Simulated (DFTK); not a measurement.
Au under changes of volume

One of the cells (16.855 Å³/atom); the others are scaled copies at fixed shape and fractional positions:

```
CELL_PARAMETERS angstrom
0.00000 2.03500 2.03500
2.03500 0.00000 2.03500
2.03500 2.03500 0.00000
ATOMIC_POSITIONS crystal
Au 0.00000 0.00000 0.00000
```

| Property | Result |
| --- | --- |
| Program | DFTK 0.8.2 |
| Functional | PBE |
| Potentials or basis | dojo.nc.sr.pbe.v0_4_1.standard.upf (PBE) |
| Cutoff | 1034 eV |
| k mesh | 11 × 11 × 11 |
| Occupations | fermi-dirac, width 0.05 eV |
| Spin | no spin polarisation |

| volume (Å³/atom) | energy over the lowest point (meV/atom) | pressure (GPa) |
| --- | --- | --- |
| 15.843 | 140.74 | 24.9 |
| 16.181 | 94.08 | 19.4 |
| 16.518 | ? | ? |
| 16.855 | 32.00 | 10.3 |
| 17.192 | 14.19 | 6.6 |
| 17.529 | 3.82 | 3.3 |
| 17.866 | 0.00 | 0.3 |

Problem. What does the run at 16.518 Å³/atom give?

Solution. Energy over the lowest point 58.26 meV/atom; pressure 14.6 GPa.

Worked out: A Birch-Murnaghan fit of order 3 (a polynomial in V^(-2/3)) to the other rows has its minimum at 17.91 Å³/atom, just outside them, with B0 = V·E''(V) = 145 GPa and B' = 5.5. It gives 58.29 meV/atom at 16.518 Å³/atom, against the run's 58.26, and -dE/dV = 14.7 GPa, against 14.6.

Energies are extrapolated to zero smearing.

Caveats: the minimum lies near or beyond the end of the volumes run.

Cost: 7 timed runs behind this (PBE single point) took 15 to 23 s of wall time each (median 23 s), on one thread of Intel Xeon 6975P-C (Granite Rapids). Launch command: `julia --threads=1 run.jl`. The hosts were shared, so the times are rough.
